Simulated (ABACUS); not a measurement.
Runs of ABACUS 3.10.1 on TiSe2. The structure is trigonal, space group P-3m1 (No. 164). The conventional cell has a = 3.536 Å, b = 3.536 Å, c = 6.004 Å, α = 90.00°, β = 90.00°, γ = 120.00°. Around Se (site symmetry 3m) lie 3 Ti at 2.55 Å. Ti (site symmetry -3m) is surrounded by 6 Se at 2.55 Å. 

```tsv
potentials or basis	cutoff (eV)	radial cutoff of the potentials (pseudo_rcut)	gap on the mesh (eV)	pressure (GPa)	largest force (eV/Å)
unnamed-code NC PBE, plane waves	1184	7 bohr	none	1.4	0.10
PseudoDojo NC SR 0.5 PBE stringent, plane waves	1429	7 bohr	none	1.6	0.11
GBRV ultrasoft 1.5 PBE, plane waves	544	10 bohr	none	1.4	0.11
PseudoDojo NC SR 0.4.1 PBE standard, plane waves	1184	7 bohr	none	1.5	0.10
SPMS ONCV 1.0 PBE, plane waves	1184	7 bohr	none	1.5	0.10
SG15 ONCV 1.2 PBE, plane waves	1184	7 bohr	none	1.5	(a)
```

Alike in all rows: task single point; level PBE; no spin polarisation; cell as given; k mesh 6 × 6 × 4; smearing fermi-dirac 0.05 eV.

Question: Estimate the missing entries.

Answer: (a) 0.12.

Caveats: this functional lacks dispersion, which binds the layers, so the pressure and a relaxed spacing across them are unreliable.

A k mesh can miss the band edges, and the runs leave out spin-orbit coupling on Se.

A gap of «none» marks a metal or a gap under the smearing width.

The runs don't all hold the same shells in valence.

Cost: 6 timed runs behind this (PBE single point; inputs of 3 atoms) needed 21 to 51 s of wall time each (median 32 s), on 4 MPI ranks of Intel Xeon Platinum 8375C (Ice Lake). Launch command: `OMP_NUM_THREADS=1 mpirun -np 4 abacus > log`. The hosts were shared, so the times are rough.
